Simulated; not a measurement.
WC:

```
CELL_PARAMETERS angstrom
0.00000 2.19268 2.19268
2.19268 0.00000 2.19268
2.19268 2.19268 0.00000
ATOMIC_POSITIONS crystal
W 0.00000 0.00000 0.00000
C 0.50000 0.50000 0.50000
```

Measurements of this composition are mostly on another form, of space group No. 187.

Program: an electronic-structure code. Alike in all runs: task band structure; potentials or basis all-electron LAPW, scalar-relativistic; no spin polarisation; cell as given; k mesh 10 × 10 × 10; smearing fermi-dirac 0.05 eV; basis error allowed 0.001 eV/atom.

Task: Order these runs on this cell by their pressure, lowest first.
A. level LDA; cutoff (eV) 337
B. level r2SCAN; cutoff (eV) 336
C. level PBEsol; cutoff (eV) 336

Result: A (-16.1 GPa), C (-10.2 GPa), B (-5.3 GPa).

Timing: 3 timed runs behind this (inputs of 2 atoms) needed 13 to 18 s of wall time each, on one thread of AMD EPYC 7R43 (Zen 3). The hosts were shared with other jobs. The program was a development build.
